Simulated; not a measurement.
ThAs2:

```xyz
6
Lattice="4.0860 0.0000 0.0000 0.0000 4.0860 0.0000 0.0000 0.0000 8.5750" Properties=species:S:1:pos:R:3 pbc="T T T"
Th    0.0000    2.0430    6.1740
Th    2.0430    0.0000    2.4010
As    0.0000    2.0430    3.0870
As    2.0430    0.0000    5.4880
As    2.0430    2.0430    0.0000
As    0.0000    0.0000    0.0000
```

| Item | Value |
| --- | --- |
| Program | unnamed code |
| Task | single point |
| Functional | PBE |
| Potentials or basis | built-in PAW |
| Cutoff | 420 eV (not typed: the program's choice for these potentials) |
| k mesh | 7 × 7 × 3 |
| Occupations | fermi-dirac, width 0.05 eV |
| Spin | no spin polarisation |

On this cell: pressure 1.6 GPa; largest force 0.149 eV/Å; band gap on the k mesh none (metal or under the smearing width).

The same run follows on a disturbed copy (atoms moved at random, drawn with an rms of 0.05 Å):

```
Th As
1.0
     4.08600    0.00000    0.00000
     0.00000    4.08600    0.00000
     0.00000    0.00000    8.57500
Th As
2 4
Direct
  0.99737 0.50431 0.71739
  0.50962 0.99459 0.27924
  0.00889 0.49174 0.36108
  0.49416 0.99754 0.63715
  0.49436 0.50382 0.99913
  0.99879 0.99732 0.99904
```

**Question.** What changes?

**Answer.** The energy (extrapolated to zero smearing) moves by +1.0 meV/atom; pressure 1.6 GPa; largest force 0.246 eV/Å; band gap on the k mesh none (metal or under the smearing width).

Forces in eV/Å, atoms in the order of the input:
```
Th  -0.069 -0.235 -0.011
Th  -0.126  0.004  0.124
As  -0.023  0.096  0.011
As   0.118  0.161 -0.062
As   0.050 -0.085 -0.033
As   0.050  0.059 -0.029
```

Stress tensor (GPa, compression positive):
```
 1.91  0.02 -0.20
 0.02  1.91  0.20
-0.20  0.20  1.05
```

Caveats: spin-orbit coupling is left out, which moves the levels of the heavy elements.

Cost: of two timed runs behind this (PBE single point; inputs of 6 atoms), the shorter needed 9 s of wall time and the longer 38 s, on 2 threads of Intel Xeon Platinum 8259CL (Skylake/Cascade Lake). Launch command: `dft run input.yaml --threads 2 --pin off --max-ram 5120MiB --backend cpu --events-out ev --progress --plain --runs-dir out`. The hosts were shared with other jobs. The program was a development build.
